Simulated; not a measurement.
Debugging a calculation of Ti$_{2}$C

Someone meant to compute Ti$_{2}$C with r2SCAN, plane waves and PAW and wrote this input.

```yaml
crystal:
  lattice:
    - [1.540698181, 0.8895225095, 4.8137698526]
    - [-1.540698181, 0.8895225095, 4.8137698526]
    - [0.0, -1.779045019, 4.8137698526]
  atoms:
    - { symbol: Ti, position: [0.24549783, 0.24549783, 0.24549783] }
    - { symbol: Ti, position: [0.75450217, 0.75450217, 0.75450217] }
    - { symbol: C, position: [0.5, 0.5, 0.5] }
basis:
  ecutwfc: 500
kpoints:
  mp_grid: { grid: [18, 18, 18] }
hamiltonian:
  xc: PW91x
scf:
  occupations: { method: gaussian, width: 0.1 }
output:
  forces: true
  stress: true
  eigenvalues: true
```

Command:

```bash
dft run input.yaml --threads 1 --pin off --max-ram 2560MiB --backend cpu --events-out ev --progress --plain --runs-dir out
```

The program printed:

```text
Error: YAML parse error: error: line 15 column 7: hamiltonian.xc: unknown variant `PW91x`, expected one of `lda`, `lda-pw`, `pw92`, `pbe`, `pbesol`, `rpbe`, `revpbe`, `blyp`, `pbe0`, `revpbe0`, `b3lyp`, `b3lyp5`, `hse06`, `wpbeh`, `hiss`, `lc_wpbe`, `cam_b3lyp`, `hf`, `r2scan`, `r2scanh`, `r2scan0`, `r2scan50`
  --> <input>:15:7
   |
13 |   mp_grid: { grid: [18, 18, 18] }
14 | hamiltonian:
15 |   xc: PW91x
   |       ^ hamiltonian.xc: unknown variant `PW91x`, expected one of `lda`, `lda-pw`, `pw92`, `pbe`, `pbesol`, `rpbe`, `revpbe`, `blyp`, `pbe0`, `revpbe0`, `b3lyp`, `b3lyp5`, `hse06`, `wpbeh`, `hiss`, `lc_wpbe`, `cam_b3lyp`, `hf`, `r2scan`, `r2scanh`, `r2scan0`, `r2scan50`
16 | scf:
17 |   occupations: { method: gaussian, width: 0.1 }
   |
```

**Question.** What is wrong, and how is it cured?

**Answer.** The fault is a functional's name that the program doesn't know. The name isn't in the program's list. The cure is a listed name.

Fix:

```diff
 hamiltonian:
-  xc: PW91x
+  xc: r2scan
```

Result of the mended run: a pressure of -0.50 GPa, a largest force of 0.084 eV/Å, no gap.

The mended run took 61 s on 1 thread of Oxide Virtual Turin-like Processor (Zen 5), with other jobs on the host, peak memory 0.8 GiB.